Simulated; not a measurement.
**Nb3Si: the effect of functional**

Crystal: Nb3Si.

```
Nb Si
1.0
     4.30277    0.00000    0.00000
     0.00000    4.30277    0.00000
     0.00000    0.00000    4.30277
Nb Si
3 1
Direct
  0.50000 0.50000 0.00000
  0.50000 0.00000 0.50000
  0.00000 0.50000 0.50000
  0.00000 0.00000 0.00000
```

The cell isn't the ideal one: volume scaled by 1.06.

Alike in all runs:

- Program: an electronic-structure code
- Task: single point
- Potentials or basis: built-in PAW
- Cutoff: 420 eV (not typed: the program's choice for these potentials)
- k mesh: 6 × 6 × 6
- Occupations: fermi-dirac, width 0.05 eV
- Spin: no spin polarisation

```tsv
functional	pressure (GPa)
LDA	?
PBE	-21.0
PBEsol	-25.1
```

Q: What does the run with functional LDA give?

A: Pressure -27.7 GPa.

Caveats: the PAW data sets come from PBE, with cores solved anew for the run's functional, which leaves a small shift of forces and pressure (some runs).

Wall time of the runs with 4 atoms in the input: PBE single point, 1.7 s; LDA single point, 1.7 s; PBEsol single point, 2.1 s. They ran on one thread of Intel Xeon at 2.3 GHz. This isn't a like-for-like benchmark. The hosts were shared, and the program was a development build.
